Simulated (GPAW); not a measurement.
AlSn12Cl3, 16 atoms in the cell. The cell holds a slab with vacuum, 16 atoms: a = 9.180 Å, b = 6.491 Å, c = 22.590 Å, α = 90.00°, β = 90.00°, γ = 90.00°.  The cell isn't the ideal one: AlCl3 (flat) over a bridge site of the (1 1 0) slab of Sn, cut from the database cell, not relaxed.

| Quantity | Value |
| --- | --- |
| Program | GPAW 26.7.0 |
| Task | single point |
| Functional | PBEsol |
| Dispersion | D4 |
| Potentials or basis | PAW data sets generated in the run's folder for this functional |
| Cutoff | 450 eV |
| Basis | pw |
| k mesh | 3 × 4 × 1 |
| Occupations | fermi-dirac, width 0.05 eV |
| Spin | no spin polarisation |
| Maxiter | 150 |
| Dipole layer | yes |

Potentials or basis: PAW data sets generated in the run's folder for this functional, pw.

Command:

```bash
$ gpaw-setup -f PBEsol Al Cl Sn
$ OMP_NUM_THREADS=1 python run.py
```

Hardware: 1 thread of Intel(R) Xeon(R) Platinum 8259CL CPU @ 2.50GHz (Skylake/Cascade Lake), on a shared host.

Task: How long does it take, and how much memory?

Result: Run time: 18 min on 1 thread of Intel(R) Xeon(R) Platinum 8259CL CPU @ 2.50GHz (Skylake/Cascade Lake), with other jobs on the host, peak memory 1.1 GiB. Counts: scf iterations 17, plane waves 29263, bands 140, k points 7.
